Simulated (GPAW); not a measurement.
The system is MoS2.

```
Mo S
1.0
     3.22746    0.00000    0.00000
    -1.61373    2.79507    0.00000
     0.00000    0.00000    6.31247
Mo S
1 2
Direct
  0.00000 0.00000 0.50000
  0.66667 0.33333 0.74468
  0.33333 0.66667 0.25532
```

Measurements of this composition are mostly on another form, of space group No. 194.

| Item | Value |
| --- | --- |
| Program | GPAW 26.7.0 |
| Task | relaxation of cell and atoms |
| Functional | LDA |
| Potentials or basis | the program's PAW data sets (release 1.2.1) made for this functional |
| Cutoff | 600 eV |
| Basis | pw |
| k mesh | 9 × 9 × 4 |
| Occupations | fermi-dirac, width 0.05 eV |
| Spin | no spin polarisation |

At the start: pressure -6.4 GPa; volume 18.98 Å³/atom.

**Question.** Where does the relaxation end?

**Answer.** Over 13 steps the energy falls by 41.5 meV/atom and the volume is 16.38 Å³/atom (-13.7 %); space group P-3m1 (No. 164, to 0.05 Å).

Step by step:
```
step  energy change (eV)  largest force (eV/Å)  pressure (GPa)  volume (Å³)
   1              0.0000                0.1941           -6.37        56.94
   2             -0.0229                0.0021           -4.81        56.33
   3             -0.0576                0.5294           -0.08        54.43
   4             -0.0671                0.5260            0.40        53.99
   5             -0.0982                0.1842            0.65        52.07
   6             -0.0998                0.0629            0.02        52.00
   7             -0.1002                0.0210           -0.31        52.03
   8             -0.1012                0.0380           -0.78        52.04
   9             -0.1035                0.1248           -1.46        51.89
  10             -0.1087                0.2410           -2.28        51.31
  11             -0.1165                0.3261           -2.67        50.03
  12             -0.1206                0.2413           -1.85        49.38
  13             -0.1244                0.0155           -0.06        49.15
```

Final structure:
```
Mo S
1.0
     3.14206    0.00000    0.00000
    -1.57103    2.72110    0.00000
     0.00000    0.00000    5.74823
Mo S
1 2
Direct
  0.00000 0.00000 0.50000
  0.66667 0.33333 0.77195
  0.33333 0.66667 0.22805
```

Caveat: the real-space grid changes only in steps as the cell moves.

The LDA cell relaxation behind this (3 atoms in its input) took 2.6 min of wall time on one thread of AMD EPYC 9R45 (Zen 5). The host was shared, so the time is rough.
